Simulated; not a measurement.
A relaxation computed with an electronic-structure code, from input to last step.

```yaml
crystal:
  lattice:
    - [-8.8710709588, 0.0, 0.0]
    - [0.0, -8.8710709588, 0.0]
    - [4.4355354794, 4.4355354794, 6.7077189867]
  atoms:
    - { symbol: B, position: [0.8749984167, 0.6249984167, 0.2499968335] }
    - { symbol: B, position: [0.3750015833, 0.1250015833, 0.2500031665] }
    - { symbol: B, position: [0.3767562084, 0.6179936217, 0.758453846] }
    - { symbol: B, position: [0.875, 0.125, 0.25] }
    - { symbol: B, position: [0.8595397757, 0.6232437916, 0.741546154] }
    - { symbol: B, position: [0.3820063783, 0.1183023624, 0.741546154] }
    - { symbol: B, position: [0.8816976376, 0.1404602243, 0.758453846] }
    - { symbol: P, position: [0.4998843689, -0.0046179186, -0.003384136] }
    - { symbol: P, position: [-0.0032685049, 0.0012337825, -0.003384136] }
    - { symbol: P, position: [0.5024161574, 0.4898312508, 0.0044465857] }
    - { symbol: P, position: [0.5101687492, -0.0020304283, 0.4955534143] }
    - { symbol: P, position: [0.0020304283, 0.5146153349, 0.0044465857] }
    - { symbol: P, position: [0.0046179186, 0.0032685049, 0.503384136] }
    - { symbol: P, position: [0.4853846651, 0.4975838426, 0.4955534143] }
    - { symbol: P, position: [-0.0012337825, 0.5001156311, 0.503384136] }
    - { symbol: O, position: [0.4415771245, 0.4608517353, 0.119535592], spin: 0.25 }
    - { symbol: O, position: [0.9340643142, 0.5007306624, 0.1268081482] }
    - { symbol: O, position: [0.4323213681, 0.998319784, 0.1236841481] }
    - { symbol: O, position: [0.4343354546, 0.489860262, 0.6347857021] }
    - { symbol: O, position: [0.9329545386, 0.9982354815, 0.1254227604] }
    - { symbol: O, position: [0.9223804319, 0.4947687862, 0.6211253907] }
    - { symbol: O, position: [0.4414382683, 0.9915926596, 0.6203741235] }
    - { symbol: O, position: [0.9446989132, 1.0113595321, 0.6386377195] }
    - { symbol: O, position: [0.3727218127, 0.0553010868, 0.8613622805] }
    - { symbol: O, position: [0.8736433955, 0.0776195681, 0.8788746093] }
    - { symbol: O, position: [0.3712185361, 0.5585617317, 0.8796258765] }
    - { symbol: O, position: [0.3739225143, 0.0659356858, 0.3731918518] }
    - { symbol: O, position: [0.8550745599, 0.5656645454, 0.8652142979] }
    - { symbol: O, position: [0.872812721, 0.0670454614, 0.3745772396] }
    - { symbol: O, position: [0.3413161434, 0.5584228755, 0.380464408], spin: 0.25 }
    - { symbol: O, position: [0.8746356359, 0.5676786319, 0.3763158519] }
    - { symbol: O, position: [0.6789358552, 0.6287814639, 0.6203741235] }
    - { symbol: O, position: [0.1939388062, 0.6272781873, 0.6386377195] }
    - { symbol: O, position: [0.7004502475, 0.1449254401, 0.6347857021] }
    - { symbol: O, position: [0.6927438339, 0.6260774857, 0.1268081482] }
    - { symbol: O, position: [0.1987449588, 0.1263566045, 0.6211253907] }
    - { symbol: O, position: [0.1779584675, 0.6586838566, 0.119535592], spin: 0.25 }
    - { symbol: O, position: [0.6924682219, 0.127187279, 0.1254227604] }
    - { symbol: O, position: [0.1913627799, 0.1253643641, 0.1236841481] }
    - { symbol: O, position: [0.5391482647, 0.8220415325, 0.380464408], spin: 0.25 }
    - { symbol: O, position: [0.001680216, 0.8086372201, 0.3763158519] }
    - { symbol: O, position: [0.4992693376, 0.3072561661, 0.3731918518] }
    - { symbol: O, position: [0.5052312138, 0.8012550412, 0.8788746093] }
    - { symbol: O, position: [0.0017645185, 0.3075317781, 0.3745772396] }
    - { symbol: O, position: [-0.0113595321, 0.8060611938, 0.8613622805] }
    - { symbol: O, position: [0.510139738, 0.2995497525, 0.8652142979] }
    - { symbol: O, position: [0.0084073404, 0.3210641448, 0.8796258765] }
  host:
    lattice:
      - [-2.2177677397, 2.2177677397, 3.3538594933]
      - [2.2177677397, -2.2177677397, 3.3538594933]
      - [2.2177677397, 2.2177677397, -3.3538594933]
    atoms:
      - { symbol: B, position: [0.25, 0.75, 0.5] }
      - { symbol: P, position: [0.0, 0.0, 0.0] }
      - { symbol: O, position: [0.2595349766, 0.3858044939, 0.391443388] }
      - { symbol: O, position: [0.6141955061, 0.0056388941, 0.8737304827] }
      - { symbol: O, position: [0.9943611059, 0.8680915886, 0.608556612] }
      - { symbol: O, position: [0.1319084114, 0.7404650234, 0.1262695173] }
total_charge: -2
basis:
  ecutwfc: 420
  xc_grid: 2
kpoints:
  mp_grid: { grid: [2, 2, 2], shift: [0.0, 0.0, 0.0] }
hamiltonian:
  xc: pbe
scf:
  occupations: { method: gaussian, width: 0.01 }
output:
  forces: true
  stress: false
  eigenvalues: true
  populations: true
  charged_corrections:
    defect_position: [0.375, 0.625, 0.25]
    epsilon: [[4.8402, 0.0, 0.0], [0.0, 4.8402, 0.0], [0.0, 0.0, 5.291]]
  write_density: true
  write_potential: true
  elf: true
  volumetric_format: npy
magnetization:
  spin_polarized: true
relax:
  adjacent_minimum: "off"
  f_tol: 0.025
  max_steps: 45
```

```bash
dft run input.yaml --threads 4 --pin off --max-ram 6144MiB --backend cpu --events-out ev --progress --plain --runs-dir out
```

These are results of DFT PBE, scalar-relativistic, plane waves, PAW, not measurements.

The cell holds a point defect: B vacancy (site d), charge −2.

Of 5 frames 4 are shown, positions in Å and forces in eV/Å; the SCF threshold varies from step to step.

```xyz
47
Lattice="-8.8711 0.0000 0.0000 0.0000 -8.8711 0.0000 4.4355 4.4355 6.7077" Properties=species:S:1:pos:R:3:forces:R:3 pbc="T T T" step=1 free_energy_over_end_meV_per_atom=5.53
B    -6.6533   -4.4355    1.6769    0.0000    0.0000   -0.5167
B    -2.2178    0.0000    1.6770    0.0000    0.0000    0.5167
B     0.0219   -2.1181    5.0875   -0.3532    0.5722   -0.2026
B    -6.6533    0.0000    1.6769    0.0000    0.0000    0.0000
B    -4.3359   -2.2397    4.9741    0.5722    0.3532    0.2026
B    -0.0997    2.2397    4.9741   -0.5722   -0.3532    0.2026
B    -4.4575    2.1181    5.0875    0.3532   -0.5722   -0.2026
P    -4.4495    0.0260   -0.0227    0.1973    0.0026   -0.1676
P     0.0140   -0.0260   -0.0227   -0.1973   -0.0026   -0.1676
P    -4.4372   -4.3256    0.0298    1.4056    1.3086    1.0273
P    -2.3277    2.2161    3.3240   -1.3086    1.4056   -1.0273
P     0.0017   -4.5455    0.0298   -1.4056   -1.3086    1.0273
P     2.1918    2.2038    3.3766   -0.0026    0.1973    0.1676
P    -2.1078   -2.2161    3.3240    1.3086   -1.4056   -1.0273
P     2.2437   -2.2038    3.3766    0.0026   -0.1973    0.1676
O    -3.3871   -3.5580    0.8018   -0.8410   -0.4653   -0.4488
O    -7.7237   -3.8796    0.8506    0.4071    0.1768    0.1590
O    -3.2865   -8.3076    0.8296   -0.1310   -0.0410   -0.1335
O    -1.0374   -1.5300    4.2580    0.0526    0.3095    0.5791
O    -7.7200   -8.2991    0.8413    0.0945   -0.0175    0.0687
O    -5.4275   -1.6341    4.1663   -0.2275   -0.0007   -0.1736
O    -1.1643   -6.0448    4.1613    0.5091   -0.0516    0.3280
O    -5.5478   -6.1391    4.2838   -0.2300    0.0535   -0.0874
O     0.5142    3.3300    5.7778    0.0535    0.2300    0.0874
O    -3.8519    3.2097    5.8952   -0.0007    0.2275    0.1736
O     0.6085   -1.0534    5.9003   -0.0516   -0.5091   -0.3280
O    -1.6618    1.0704    2.5033    0.1768   -0.4071   -0.1590
O    -3.7477   -1.1804    5.8036    0.3095   -0.0526   -0.5791
O    -6.0813    1.0667    2.5126   -0.0175   -0.0945   -0.0687
O    -1.3403   -3.2662    2.5520   -0.4653    0.8410    0.4488
O    -6.0898   -3.3668    2.5242   -0.0410    0.1310    0.1335
O    -3.2712   -2.8263    4.1613   -0.5091    0.0516    0.3280
O     1.1123   -2.7319    4.2838    0.2300   -0.0535   -0.0874
O    -3.3981    1.5300    4.2580   -0.0526   -0.3095    0.5791
O    -5.5829   -4.9915    0.8506   -0.4071   -0.1768    0.1590
O     0.9919    1.6341    4.1663    0.2275    0.0007   -0.1736
O    -1.0485   -5.3130    0.8018    0.8410    0.4653   -0.4488
O    -5.5866   -0.5720    0.8413   -0.0945    0.0175    0.0687
O    -1.1490   -0.5635    0.8296    0.1310    0.0410   -0.1335
O    -3.0953   -5.6048    2.5520    0.4653   -0.8410    0.4488
O     1.6543   -5.5043    2.5242    0.0410   -0.1310    0.1335
O    -2.7737   -1.0704    2.5033   -0.1768    0.4071   -0.1590
O    -0.5837   -3.2097    5.8952    0.0007   -0.2275    0.1736
O     1.6458   -1.0667    2.5126    0.0175    0.0945   -0.0687
O     3.9214   -3.3300    5.7778   -0.0535   -0.2300    0.0874
O    -0.6878    1.1804    5.8036   -0.3095    0.0526   -0.5791
O     3.8270    1.0534    5.9003    0.0516    0.5091   -0.3280
47
Lattice="-8.8711 0.0000 0.0000 0.0000 -8.8711 0.0000 4.4355 4.4355 6.7077" Properties=species:S:1:pos:R:3:forces:R:3 pbc="T T T" step=2 free_energy_over_end_meV_per_atom=2.24
B    -6.6533   -4.4355    1.6784    0.0000    0.0000   -0.3378
B    -2.2178    0.0000    1.6754    0.0000    0.0000    0.3378
B     0.0239   -2.0887    5.1005   -0.2373    0.3803   -0.1523
B    -6.6533    0.0000    1.6769    0.0000    0.0000    0.0000
B    -4.3065   -2.2416    4.9611    0.3803    0.2373    0.1523
B    -0.1290    2.2416    4.9611   -0.3803   -0.2373    0.1523
B    -4.4594    2.0887    5.1005    0.2373   -0.3803   -0.1523
P    -4.4526    0.0307   -0.0306    0.1288    0.0221   -0.1144
P     0.0171   -0.0307   -0.0306   -0.1288   -0.0221   -0.1144
P    -4.4425   -4.2933    0.0347    0.8930    0.8624    0.6627
P    -2.3600    2.2109    3.3192   -0.8624    0.8930   -0.6627
P     0.0069   -4.5778    0.0347   -0.8930   -0.8624    0.6627
P     2.1871    2.2007    3.3845   -0.0221    0.1288    0.1144
P    -2.0755   -2.2109    3.3192    0.8624   -0.8930   -0.6627
P     2.2485   -2.2007    3.3845    0.0221   -0.1288    0.1144
O    -3.4168   -3.5045    0.8008   -0.4573   -0.3657   -0.2224
O    -7.7254   -3.8924    0.8548    0.2470    0.1426    0.0752
O    -3.2866   -8.3121    0.8220   -0.1084   -0.0649   -0.1047
O    -1.0344   -1.5029    4.2757    0.0068    0.2082    0.3924
O    -7.7175   -8.3040    0.8363    0.0384    0.0017    0.0664
O    -5.4119   -1.6355    4.1608   -0.1390   -0.0076   -0.1385
O    -1.1909   -6.0401    4.1493    0.3965   -0.0334    0.2202
O    -5.5534   -6.1561    4.3001   -0.1923   -0.0061   -0.0525
O     0.4972    3.3356    5.7614   -0.0061    0.1923    0.0525
O    -3.8533    3.1941    5.9008   -0.0076    0.1390    0.1385
O     0.6132   -1.0269    5.9123   -0.0334   -0.3965   -0.2202
O    -1.6746    1.0721    2.4991    0.1426   -0.2470   -0.0752
O    -3.7207   -1.1834    5.7859    0.2082   -0.0068   -0.3924
O    -6.0863    1.0642    2.5176    0.0017   -0.0384   -0.0664
O    -1.2868   -3.2365    2.5530   -0.3657    0.4573    0.2224
O    -6.0943   -3.3667    2.5318   -0.0649    0.1084    0.1047
O    -3.2446   -2.8310    4.1493   -0.3965    0.0334    0.2202
O     1.1178   -2.7150    4.3001    0.1923    0.0061   -0.0525
O    -3.4012    1.5029    4.2757   -0.0068   -0.2082    0.3924
O    -5.5812   -4.9787    0.8548   -0.2470   -0.1426    0.0752
O     0.9764    1.6355    4.1608    0.1390    0.0076   -0.1385
O    -1.0188   -5.3665    0.8008    0.4573    0.3657   -0.2224
O    -5.5891   -0.5671    0.8363   -0.0384   -0.0017    0.0664
O    -1.1489   -0.5590    0.8220    0.1084    0.0649   -0.1047
O    -3.1488   -5.6345    2.5530    0.3657   -0.4573    0.2224
O     1.6588   -5.5044    2.5318    0.0649   -0.1084    0.1047
O    -2.7609   -1.0721    2.4991   -0.1426    0.2470   -0.0752
O    -0.5822   -3.1941    5.9008    0.0076   -0.1390    0.1385
O     1.6507   -1.0642    2.5176   -0.0017    0.0384   -0.0664
O     3.9383   -3.3356    5.7614    0.0061   -0.1923    0.0525
O    -0.7148    1.1834    5.7859   -0.2082    0.0068   -0.3924
O     3.8223    1.0269    5.9123    0.0334    0.3965   -0.2202
47
Lattice="-8.8711 0.0000 0.0000 0.0000 -8.8711 0.0000 4.4355 4.4355 6.7077" Properties=species:S:1:pos:R:3:forces:R:3 pbc="T T T" step=4 free_energy_over_end_meV_per_atom=0.02
B    -6.6533   -4.4355    1.6690    0.0000    0.0000    0.0236
B    -2.2178    0.0000    1.6849    0.0000    0.0000   -0.0236
B     0.0120   -2.0617    5.1100    0.0313    0.0051    0.0071
B    -6.6533    0.0000    1.6769    0.0000    0.0000    0.0000
B    -4.2795   -2.2297    4.9516    0.0051   -0.0313   -0.0071
B    -0.1561    2.2297    4.9516   -0.0051    0.0313   -0.0071
B    -4.4475    2.0617    5.1100   -0.0313   -0.0051    0.0071
P    -4.4560    0.0303   -0.0350    0.0022    0.0334   -0.0061
P     0.0205   -0.0303   -0.0350   -0.0022   -0.0334   -0.0061
P    -4.4360   -4.2701    0.0452   -0.0157    0.0188    0.0096
P    -2.3832    2.2173    3.3086   -0.0188   -0.0157   -0.0096
P     0.0004   -4.6010    0.0452    0.0157   -0.0188    0.0096
P     2.1874    2.1973    3.3889   -0.0334    0.0022    0.0061
P    -2.0523   -2.2173    3.3086    0.0188    0.0157   -0.0096
P     2.2481   -2.1973    3.3889    0.0334   -0.0022    0.0061
O    -3.4358   -3.4808    0.8159    0.0023   -0.0154    0.0005
O    -7.7243   -3.8973    0.8527   -0.0148   -0.0086   -0.0198
O    -3.2880   -8.3230    0.8174   -0.0070   -0.0151    0.0021
O    -1.0501   -1.4854    4.3022   -0.0357   -0.0200    0.0001
O    -7.7164   -8.3033    0.8381   -0.0138    0.0297    0.0054
O    -5.4040   -1.6326    4.1494    0.0054   -0.0090    0.0135
O    -1.1975   -6.0382    4.1348    0.0160   -0.0066    0.0088
O    -5.5559   -6.1757    4.3127    0.0262   -0.0089    0.0085
O     0.4776    3.3382    5.7489   -0.0089   -0.0262   -0.0085
O    -3.8504    3.1862    5.9122   -0.0090   -0.0054   -0.0135
O     0.6151   -1.0202    5.9268   -0.0066   -0.0160   -0.0088
O    -1.6796    1.0710    2.5011   -0.0086    0.0148    0.0198
O    -3.7032   -1.1677    5.7594   -0.0200    0.0357   -0.0001
O    -6.0856    1.0631    2.5158    0.0297    0.0138   -0.0054
O    -1.2630   -3.2175    2.5380   -0.0154   -0.0023   -0.0005
O    -6.1052   -3.3653    2.5365   -0.0151    0.0070   -0.0021
O    -3.2380   -2.8329    4.1348   -0.0160    0.0066    0.0088
O     1.1204   -2.6954    4.3127   -0.0262    0.0089    0.0085
O    -3.3855    1.4854    4.3022    0.0357    0.0200    0.0001
O    -5.5824   -4.9737    0.8527    0.0148    0.0086   -0.0198
O     0.9685    1.6326    4.1494   -0.0054    0.0090    0.0135
O    -0.9998   -5.3903    0.8159   -0.0023    0.0154    0.0005
O    -5.5902   -0.5678    0.8381    0.0138   -0.0297    0.0054
O    -1.1476   -0.5481    0.8174    0.0070    0.0151    0.0021
O    -3.1725   -5.6535    2.5380    0.0154    0.0023   -0.0005
O     1.6697   -5.5057    2.5365    0.0151   -0.0070   -0.0021
O    -2.7560   -1.0710    2.5011    0.0086   -0.0148    0.0198
O    -0.5851   -3.1862    5.9122    0.0090    0.0054   -0.0135
O     1.6500   -1.0631    2.5158   -0.0297   -0.0138   -0.0054
O     3.9579   -3.3382    5.7489    0.0089    0.0262   -0.0085
O    -0.7324    1.1677    5.7594    0.0200   -0.0357   -0.0001
O     3.8204    1.0202    5.9268    0.0066    0.0160   -0.0088
47
Lattice="-8.8711 0.0000 0.0000 0.0000 -8.8711 0.0000 4.4355 4.4355 6.7077" Properties=species:S:1:pos:R:3:forces:R:3 pbc="T T T" step=5 free_energy_over_end_meV_per_atom=0.00
B    -6.6533   -4.4355    1.6681    0.0000    0.0000   -0.0073
B    -2.2178    0.0000    1.6857    0.0000    0.0000    0.0073
B     0.0120   -2.0633    5.1101    0.0068   -0.0007   -0.0021
B    -6.6533    0.0000    1.6769    0.0000    0.0000    0.0000
B    -4.2811   -2.2298    4.9515   -0.0007   -0.0068    0.0021
B    -0.1544    2.2298    4.9515    0.0007    0.0068    0.0021
B    -4.4475    2.0633    5.1101   -0.0068    0.0007   -0.0021
P    -4.4565    0.0287   -0.0341    0.0061   -0.0001   -0.0071
P     0.0210   -0.0287   -0.0341   -0.0061    0.0001   -0.0071
P    -4.4339   -4.2717    0.0449   -0.0242   -0.0005   -0.0131
P    -2.3816    2.2194    3.3090    0.0005   -0.0242    0.0131
P    -0.0017   -4.5994    0.0449    0.0242    0.0005   -0.0131
P     2.1891    2.1968    3.3880    0.0001    0.0061    0.0071
P    -2.0539   -2.2194    3.3090   -0.0005    0.0242    0.0131
P     2.2464   -2.1968    3.3880   -0.0001   -0.0061    0.0071
O    -3.4329   -3.4853    0.8166    0.0079    0.0092    0.0003
O    -7.7245   -3.8985    0.8506    0.0044    0.0032    0.0111
O    -3.2892   -8.3256    0.8192    0.0023    0.0028    0.0025
O    -1.0539   -1.4897    4.3050   -0.0037   -0.0037    0.0001
O    -7.7163   -8.2995    0.8390    0.0067   -0.0009    0.0008
O    -5.4066   -1.6334    4.1499   -0.0109    0.0020   -0.0079
O    -1.1943   -6.0382    4.1348    0.0078    0.0071    0.0031
O    -5.5532   -6.1750    4.3104    0.0050   -0.0038   -0.0006
O     0.4783    3.3354    5.7512   -0.0038   -0.0050    0.0006
O    -3.8512    3.1889    5.9117    0.0020    0.0109    0.0079
O     0.6151   -1.0234    5.9268    0.0071   -0.0078   -0.0031
O    -1.6807    1.0712    2.5033    0.0032   -0.0044   -0.0111
O    -3.7075   -1.1639    5.7566   -0.0037    0.0037   -0.0001
O    -6.0817    1.0630    2.5148   -0.0009   -0.0067   -0.0008
O    -1.2675   -3.2204    2.5373    0.0092   -0.0079   -0.0003
O    -6.1078   -3.3641    2.5347    0.0028   -0.0023   -0.0025
O    -3.2412   -2.8329    4.1348   -0.0078   -0.0071    0.0031
O     1.1176   -2.6961    4.3104   -0.0050    0.0038   -0.0006
O    -3.3816    1.4897    4.3050    0.0037    0.0037    0.0001
O    -5.5821   -4.9726    0.8506   -0.0044   -0.0032    0.0111
O     0.9711    1.6334    4.1499    0.0109   -0.0020   -0.0079
O    -1.0027   -5.3858    0.8166   -0.0079   -0.0092    0.0003
O    -5.5904   -0.5716    0.8390   -0.0067    0.0009    0.0008
O    -1.1463   -0.5455    0.8192   -0.0023   -0.0028    0.0025
O    -3.1680   -5.6506    2.5373   -0.0092    0.0079   -0.0003
O     1.6723   -5.5070    2.5347   -0.0028    0.0023   -0.0025
O    -2.7548   -1.0712    2.5033   -0.0032    0.0044   -0.0111
O    -0.5843   -3.1889    5.9117   -0.0020   -0.0109    0.0079
O     1.6462   -1.0630    2.5148    0.0009    0.0067   -0.0008
O     3.9572   -3.3354    5.7512    0.0038    0.0050    0.0006
O    -0.7280    1.1639    5.7566    0.0037   -0.0037   -0.0001
O     3.8204    1.0234    5.9268   -0.0071    0.0078   -0.0031
```

The run took 62 s on 4 threads of Intel(R) Xeon(R) 6975P-C (Granite Rapids), with other jobs on the host, peak memory 2.1 GiB.